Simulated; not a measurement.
The system is CdO.

```
Cd O
1.0
     3.64389    0.00000    0.00000
    -1.82195    3.15571    0.00000
     0.00000    0.00000    5.72849
Cd O
2 2
Direct
  0.33333 0.66667 0.99866
  0.66667 0.33333 0.49866
  0.33333 0.66667 0.38624
  0.66667 0.33333 0.88624
```

Measurements of this composition are mostly on another form, of space group No. 225.

```yaml
Program: an electronic-structure code
Task: relaxation of cell and atoms
Functional: PBEsol
Potentials_or_basis: all-electron LAPW, scalar-relativistic
Basis_error_allowed: 0.002 eV/atom
k_mesh: 6 × 6 × 4
Occupations: fermi-dirac, width 0.05 eV
Spin: no spin polarisation
```

At the start: volume 16.47 Å³/atom.

Task: How do energy, volume and symmetry change on relaxing?

Result: Over 5 steps the energy falls by 2.6 meV/atom and the volume is 16.09 Å³/atom (-2.3 %); space group P6_3mc (No. 186, to 0.05 Å).

The path:
```
step  energy change (eV)  largest force (eV/Å)  volume (Å³)
   1              0.0000                0.0027        65.87
   2             -0.0102                0.0119        64.46
   3             -0.0103                0.0096        64.41
   4             -0.0103                0.0039        64.37
   5             -0.0103                0.0039        64.37
```

Final structure:
```
Cd O
1.0
     3.62254    0.00000    0.00000
    -1.81127    3.13721    0.00000
     0.00000    0.00000    5.66433
Cd O
2 2
Cartesian
  0.0000 2.0915 5.6516
  1.8113 1.0457 2.8194
  0.0000 2.0915 2.1929
  1.8113 1.0457 5.0251
```

Caveat: the k mesh is thin for a metal, which can move the energy by tens of meV per atom.

Timing: the PBEsol cell relaxation behind this (4 atoms in its input) needed 65 s (wall time) on 2 threads of Arm Neoverse V1, with a peak memory of 0.41 GiB. Launch command: `dft run input.yaml --threads 2 --pin off --max-ram 6144MiB --backend cpu --events-out ev --progress --plain --runs-dir out`. The host was shared, and the program was a development build.
